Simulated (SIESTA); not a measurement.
Runs of SIESTA 5.4.2 on FeO2. It takes space group R-3m (No. 166, trigonal). Conventional cell: a = 2.992 Å, b = 2.992 Å, c = 14.763 Å, α = 90.00°, β = 90.00°, γ = 120.00°. Fe (site symmetry -3m) has 6 O at 1.98 Å as nearest neighbours. O (site symmetry 3m) is surrounded by 3 Fe at 1.98 Å. The cell comes from a database or a generator and needn't be the stable form of this composition.

```csv
level,U,gap on the mesh (eV),pressure (GPa),moment (μB),largest force (eV/Å)
PBEsol,-,none,-23.0,2.00,1.39
PBEsol+U,Fe d U = 4 eV,none,-4.3,4.00,0.15
PBEsol+U,Fe d U = 2 eV,none,-7.4,4.00,(b)
PBEsol+U,Fe d U = 6 eV,none,(c),4.00,(a)
```

Alike in all rows: task density of states; potentials or basis PseudoDojo 0.4 standard (PBEsol files), DZP (energy shift 0.003 Ry; two zetas on semicore shells); spin collinear, ferromagnetic start; cell as given; k mesh 8 × 8 × 8; smearing fermi-dirac 0.05 eV; grid cutoff 800 Ry; energy shift 0.003 Ry.

Problem. Fill in the values left out.

Solution. (a) 0.10; (b) 0.41; (c) -1.0.

Caveats: short orbitals over semicore shells can move pressures by several GPa; the basis of atomic orbitals isn't converged, which shifts pressures, moduli and gaps; a cell with one magnetic atom can't hold antiferromagnetic order, which such compounds often take; semilocal functionals often make such compounds metallic where correlation or magnetic order opens a gap, which also shifts bond lengths (some runs); forces of over 1 eV/Å show positions far from the minimum, so gaps and moduli don't describe the material at rest (some runs).

A gap of «none» marks a metal or a gap under the smearing width.

Timing: 4 timed runs behind this (inputs of 3 atoms) took 2.6 to 3.2 min of wall time each, on one thread of AMD EPYC 9R45 (Zen 5). Launch command of the longest: `siesta < FeO2.fdf > FeO2.out 2>&1`. The hosts were shared, so the times are rough.
